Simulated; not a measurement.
**PrSb: frozen-core PAW against all-electron methods**

```yaml
crystal:
  lattice:
    - [3.86000, 0.00000, 0.00000]
    - [0.00000, 3.86000, 0.00000]
    - [0.00000, 0.00000, 3.18700]
  atoms:
    - { symbol: Pr, position: [0.00000, 0.00000, 0.00000] }
    - { symbol: Sb, position: [0.50000, 0.50000, 0.50000] }
```

Atoms are numbered in the order listed.

The geometry is COD entry 1526289, unchecked; take it as a test cell.

Spin polarisation is left out, and whether a magnetic state lies lower isn't shown here. Semilocal functionals without U also describe localised f shells poorly.

Spin–orbit coupling is left out, though it moves levels of the heavy atoms by tenths of an eV or more.

Methods: DFT, PBE, PAW with the program's default frozen-core files, scalar-relativistic; DFT, PBE, all-electron LAPW, scalar-relativistic.

For PAW: a Γ-centred 11×11×13 k mesh, Fermi–Dirac smearing of 0.08 eV, cutoff 420 eV, no spin polarisation. LAPW targets a basis error of 0.5 meV/atom. The runs share mesh, smearing and spin set-up. Plane-wave (PAW) pressures include the program's estimate of the Pulay term.

Stress and pressure are positive in compression.

```
       quantity    PAW   LAPW
 pressure (GPa)  11.34  11.35
stress xx (GPa)  12.04  12.06
stress zz (GPa)   9.95   9.94
```

PAW's pressure differs from the LAPW value by about 0.01 GPa or less.

Cost: of two timed runs behind this (inputs of 2 atoms), the shorter needed 6.5 s of wall time and the longer 34 s, on one thread (processor not recorded). The program was a development build.
